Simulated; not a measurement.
**How NaF answers to pressure**

```
CELL_PARAMETERS angstrom
0.00000 2.32330 2.32330
2.32330 0.00000 2.32330
2.32330 2.32330 0.00000
ATOMIC_POSITIONS crystal
Na 0.00000 0.00000 0.00000
F 0.50000 0.50000 0.50000
```

Conventional cell: a = 4.647 Å, b = 4.647 Å, c = 4.647 Å, α = 90.00°, β = 90.00°, γ = 90.00°. Na (atom 1) is surrounded by 6 F at 2.32 Å. F (atom 2) is surrounded by 6 Na at 2.32 Å.

Structure: COD 9007459, as refined from experiment and not relaxed.

Method: DFT, PBE, all-electron LAPW, scalar-relativistic.

Settings: a Γ-centred 10×10×10 k mesh, Fermi–Dirac smearing of 0.02 eV, basis error target 0.5 meV/atom, no spin polarisation.

The cell is scaled evenly with fractional coordinates held. Semilocal gaps are too small, but their slopes carry over better.

```tsv
V/V(cell)	P (GPa)	gap on the k mesh (eV)
0.9700	3.43	6.433
1.0000	1.72	6.266
1.0300	0.27	6.111
1.0600	-0.97	5.965
```

(1) From the rows at 0.9700 and 1.0300, what is the bulk modulus at the cell's volume?

(2) What are the gap's volume deformation potential and pressure coefficient?

(3) Predict the row at V/V(cell) = 0.9405. How far is a linear estimate of P off?

Answers

(1) B = −ΔP/Δln V = −[(0.27) − (3.43)]/0.06002 = 52.7 GPa. This is the modulus at 1.72 GPa, not at zero pressure.

(2) dEg/dln V = (6.111 − 6.433)/0.06002 = -5.37 eV, and dEg/dP = −(dEg/dln V)/B = 102 meV/GPa: pressure widens the gap.

(3) P = 5.40 GPa, gap 6.608 eV. The linear estimate P(cell) − B ln(V/V(cell)) = 4.95 GPa misses by 0.45 GPa, since the modulus grows under compression.

Run times: 5 timed runs behind this (inputs of 2 atoms) needed 7.8 to 9 s of wall time each (median 8.4 s), on one thread (processor not recorded). Launch command: `dft run input.yaml --threads 1 --pin off --max-ram 2048MiB --backend cpu --events-out ev --progress --plain --runs-dir out`. The program was a development build.
